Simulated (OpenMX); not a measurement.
# MoSe2 (P6_3/mmc) in OpenMX: a series of runs, part 2 of 2

OpenMX 3.8.5.

## Step 3: Band structure, PBE, non-collinear spin, zero start, spin-orbit coupling

File MoSe2.dat:

```
System.CurrrentDirectory             ./
System.Name                          MoSe2
DATA.PATH                            ./DFT_DATA13
level.of.stdout                      1
level.of.fileout                     0
Species.Number                       2
<Definition.of.Atomic.Species
  Mo  Mo7.0-s3p2d2           Mo_PBE13
  Se  Se7.0-s3p2d2           Se_PBE13
Definition.of.Atomic.Species>

Atoms.Number                         6
Atoms.SpeciesAndCoordinates.Unit     FRAC
<Atoms.SpeciesAndCoordinates
    1  Mo    0.6666666667    0.3333333333    0.7500000000   7.000  7.000     0.00    0.00    0.00    0.00  0  off
    2  Mo    0.3333333333    0.6666666667    0.2500000000   7.000  7.000     0.00    0.00    0.00    0.00  0  off
    3  Se    0.6666666667    0.3333333333    0.3750000000   3.000  3.000     0.00    0.00    0.00    0.00  0  off
    4  Se    0.3333333333    0.6666666667    0.8750000000   3.000  3.000     0.00    0.00    0.00    0.00  0  off
    5  Se    0.6666666667    0.3333333333    0.1250000000   3.000  3.000     0.00    0.00    0.00    0.00  0  off
    6  Se    0.3333333333    0.6666666667    0.6250000000   3.000  3.000     0.00    0.00    0.00    0.00  0  off
Atoms.SpeciesAndCoordinates>

Atoms.UnitVectors.Unit               Ang
<Atoms.UnitVectors
     3.2880000000    0.0000000000    0.0000000000
    -1.6440000000    2.8474915276    0.0000000000
     0.0000000000    0.0000000000   12.9000000000
Atoms.UnitVectors>

scf.XcType                           GGA-PBE
scf.SpinPolarization                 nc
scf.SpinOrbit.Coupling               on
scf.ElectronicTemperature            580.226
scf.energycutoff                     400.0
scf.maxIter                          160
scf.EigenvalueSolver                 band
scf.Kgrid                            7 7 1
scf.Mixing.Type                      rmm-diisk
scf.Init.Mixing.Weight               0.01
scf.Min.Mixing.Weight                0.001
scf.Max.Mixing.Weight                0.2
scf.Mixing.History                   40
scf.Mixing.StartPulay                15
scf.criterion                        1.0e-7
MD.Type                              nomd
Band.dispersion                      on
Band.Nkpath                          9
<Band.kpath
   10   0.000000  0.000000  0.000000    0.500000  0.000000  0.000000  G M
    6   0.500000  0.000000  0.000000    0.333333  0.333333  0.000000  M K
   11   0.333333  0.333333  0.000000    0.000000  0.000000  0.000000  K G
    4   0.000000  0.000000  0.000000    0.000000  0.000000  0.500000  G A
   10   0.000000  0.000000  0.500000    0.500000  0.000000  0.500000  A L
    6   0.500000  0.000000  0.500000    0.333333  0.333333  0.500000  L H
   11   0.333333  0.333333  0.500000    0.000000  0.000000  0.500000  H A
    4   0.500000  0.000000  0.500000    0.500000  0.000000  0.000000  L M
    4   0.333333  0.333333  0.000000    0.333333  0.333333  0.500000  K H
Band.kpath>
```

Potentials or basis: OpenMX 2013 PBE set, Mo7.0-s3p2d2, Se7.0-s3p2d2, grid cutoff 400 Ry.

The run is started by

```
$ openmx MoSe2.dat -nt 1 > MoSe2.std
```

Hardware: 1 thread of AMD EPYC 7R43 (Zen 3), shared host.

Results (log left out):

- Free energy: -4899.6599 eV
- Largest force: 1.437 eV/Å
- Band gap on the k mesh: 1.03 eV, indirect (least direct gap 1.73 eV)
- Band gap along the path: 0.88 eV, indirect (least direct gap 1.33 eV)
- Net moment: 0.00 μB per cell
- Mulliken charges: Mo +0.37; Se -0.18 e

Forces in eV/Å, atoms in the order of the input:
```
Mo   0.002  0.004  0.000
Mo  -0.002 -0.004  0.000
Se   0.001  0.002  1.437
Se  -0.001 -0.002  1.437
Se   0.001  0.002 -1.437
Se  -0.001 -0.002 -1.437
```

Levels at the corners of the path, in eV from the valence-band top:
```csv
point,band 50,band 51,band 52,band 53,band 54,band 55
Γ,-0.84,0.00,0.00,2.30,2.30,2.36
M,-1.23,-1.18,-1.18,1.33,1.33,1.38
K,-0.70,-0.44,-0.44,0.89,0.89,0.91
Γ,-0.84,0.00,0.00,2.30,2.30,2.36
A,-0.19,-0.19,-0.19,2.32,2.32,2.32
L,-1.24,-1.24,-1.24,1.36,1.36,1.36
H,-0.67,-0.48,-0.48,0.90,0.90,0.92
A|L,-0.19,-0.19,-0.19,2.32,2.32,2.32
M|K,-1.23,-1.18,-1.18,1.33,1.33,1.38
H,-0.67,-0.48,-0.48,0.90,0.90,0.92
```

Caveat: the k mesh is coarse (spacing up to 0.49 Å⁻¹), so the values aren't converged; Mulliken charges move with the basis; total energies with and without spin-orbit coupling shouldn't be compared in this program; the mesh misses the band edges, which the band path finds closer together; the cell's inner coordinates are idealised or old, which leaves forces on the atoms; this functional lacks dispersion, which binds the layers, so the pressure and a relaxed spacing across them are unreliable; the basis of atomic orbitals isn't converged, which shifts pressures, moduli and gaps.

## Step 4: Band structure, LDA

File MoSe2.dat:

```
System.CurrrentDirectory             ./
System.Name                          MoSe2
DATA.PATH                            ./DFT_DATA13
level.of.stdout                      1
level.of.fileout                     1
Species.Number                       2
<Definition.of.Atomic.Species
  Mo  Mo7.0-s3p2d2           Mo_CA13
  Se  Se7.0-s3p2d2           Se_CA13
Definition.of.Atomic.Species>

Atoms.Number                         6
Atoms.SpeciesAndCoordinates.Unit     FRAC
<Atoms.SpeciesAndCoordinates
    1  Mo    0.6666666667    0.3333333333    0.7500000000   7.000  7.000
    2  Mo    0.3333333333    0.6666666667    0.2500000000   7.000  7.000
    3  Se    0.6666666667    0.3333333333    0.3750000000   3.000  3.000
    4  Se    0.3333333333    0.6666666667    0.8750000000   3.000  3.000
    5  Se    0.6666666667    0.3333333333    0.1250000000   3.000  3.000
    6  Se    0.3333333333    0.6666666667    0.6250000000   3.000  3.000
Atoms.SpeciesAndCoordinates>

Atoms.UnitVectors.Unit               Ang
<Atoms.UnitVectors
     3.2880000000    0.0000000000    0.0000000000
    -1.6440000000    2.8474915276    0.0000000000
     0.0000000000    0.0000000000   12.9000000000
Atoms.UnitVectors>

scf.XcType                           LDA
scf.SpinPolarization                 off
scf.ElectronicTemperature            580.226
scf.energycutoff                     400.0
scf.maxIter                          100
scf.EigenvalueSolver                 band
scf.Kgrid                            9 9 3
scf.Mixing.Type                      rmm-diisk
scf.Init.Mixing.Weight               0.05
scf.Min.Mixing.Weight                0.001
scf.Max.Mixing.Weight                0.3
scf.Mixing.History                   25
scf.Mixing.StartPulay                8
scf.criterion                        1.0e-8
scf.stress.tensor                    on
MD.Type                              nomd
Band.dispersion                      on
Band.Nkpath                          9
<Band.kpath
   10   0.000000  0.000000  0.000000    0.500000  0.000000  0.000000  G M
    6   0.500000  0.000000  0.000000    0.333333  0.333333  0.000000  M K
   11   0.333333  0.333333  0.000000    0.000000  0.000000  0.000000  K G
    4   0.000000  0.000000  0.000000    0.000000  0.000000  0.500000  G A
   10   0.000000  0.000000  0.500000    0.500000  0.000000  0.500000  A L
    6   0.500000  0.000000  0.500000    0.333333  0.333333  0.500000  L H
   11   0.333333  0.333333  0.500000    0.000000  0.000000  0.500000  H A
    4   0.500000  0.000000  0.500000    0.500000  0.000000  0.000000  L M
    4   0.333333  0.333333  0.000000    0.333333  0.333333  0.500000  K H
Band.kpath>
```

Potentials or basis: OpenMX 2013 LDA set, Mo7.0-s3p2d2, Se7.0-s3p2d2, grid cutoff 400 Ry.

The run is started by

```
$ openmx MoSe2.dat -nt 1 > MoSe2.std
```

It converged, with:

- Free energy: -4910.2676 eV
- Pressure: 2.3 GPa
- Largest force: 0.935 eV/Å
- Band gap on the k mesh: 0.90 eV, indirect (least direct gap 1.39 eV)
- Band gap along the path: 0.84 eV, indirect (least direct gap 1.39 eV)
- Mulliken charges: Mo +0.38; Se -0.19 e

Forces on the atoms (eV/Å):
```
Mo   0.000  0.005  0.000
Mo   0.000 -0.005  0.000
Se   0.000  0.002  0.935
Se   0.000 -0.002  0.935
Se   0.000  0.002 -0.935
Se   0.000 -0.002 -0.935
```

Levels at the corners of the path, in eV from the valence-band top:
| point | band 23 | band 24 | band 25 | band 26 | band 27 | band 28 | band 29 | band 30 |
| --- | --- | --- | --- | --- | --- | --- | --- | --- |
| Γ | -1.88 | -1.13 | -0.82 | 0.00 | 2.43 | 2.43 | 2.50 | 2.50 |
| M | -1.40 | -1.35 | -1.24 | -1.20 | 1.35 | 1.40 | 1.70 | 1.97 |
| K | -2.47 | -2.47 | -0.67 | -0.49 | 0.90 | 0.90 | 1.68 | 2.64 |
| Γ | -1.88 | -1.13 | -0.82 | 0.00 | 2.43 | 2.43 | 2.50 | 2.50 |
| A | -1.90 | -1.90 | -0.19 | -0.19 | 2.46 | 2.46 | 2.46 | 2.46 |
| L | -1.30 | -1.30 | -1.28 | -1.28 | 1.37 | 1.37 | 1.85 | 1.85 |
| H | -2.61 | -2.61 | -0.59 | -0.59 | 0.90 | 0.90 | 2.15 | 2.15 |
| A|L | -1.90 | -1.90 | -0.19 | -0.19 | 2.46 | 2.46 | 2.46 | 2.46 |
| M|K | -1.40 | -1.35 | -1.24 | -1.20 | 1.35 | 1.40 | 1.70 | 1.97 |
| H | -2.61 | -2.61 | -0.59 | -0.59 | 0.90 | 0.90 | 2.15 | 2.15 |

Caveat: Mulliken charges move with the basis; the cell's inner coordinates are idealised or old, which leaves forces on the atoms; the basis of atomic orbitals isn't converged, which shifts pressures, moduli and gaps. As with any semilocal functional, this LDA gap is likely too small.

## Step 5: The runs side by side

| level | potentials or basis | spin | k mesh | SCF threshold | max SCF cycles | mesh quality | gap on the mesh (eV) | pressure (GPa) | largest force (eV/Å) |
| --- | --- | --- | --- | --- | --- | --- | --- | --- | --- |
| PBE | OpenMX 2013 PBE set, Mo7.0-s3p2d2, Se7.0-s3p2d2, grid cutoff 400 Ry | off | 9 × 9 × 3 | 1e-08 Ha | 100 | not flagged | 0.92 | 9.9 | 1.46 |
| PBE | OpenMX 2013 PBE set, Mo7.0-s3p2d2, Se7.0-s3p2d2, grid cutoff 400 Ry | non-collinear, zero start, SOC | 7 × 7 × 1 | 1e-07 Ha | 160 | coarse | 1.03 | - | 1.44 |
| LDA | OpenMX 2013 LDA set, Mo7.0-s3p2d2, Se7.0-s3p2d2, grid cutoff 400 Ry | off | 9 × 9 × 3 | 1e-08 Ha | 100 | not flagged | 0.90 | 2.3 | 0.94 |

Alike in all rows: task band structure; cell as given; smearing fermi-dirac 0.05 eV.

Caveats: some runs use coarse meshes; the cell's inner coordinates are idealised or old, which leaves forces on the atoms; the basis of atomic orbitals isn't converged, which shifts pressures, moduli and gaps; this functional lacks dispersion, which binds the layers, so the pressure and a relaxed spacing across them are unreliable (some runs); total energies with and without spin-orbit coupling shouldn't be compared in this program (some runs); the mesh misses the band edges, which the band path finds closer together (some runs).

Total energies depend on the potentials used, so only differences within one code and one set of settings carry meaning.
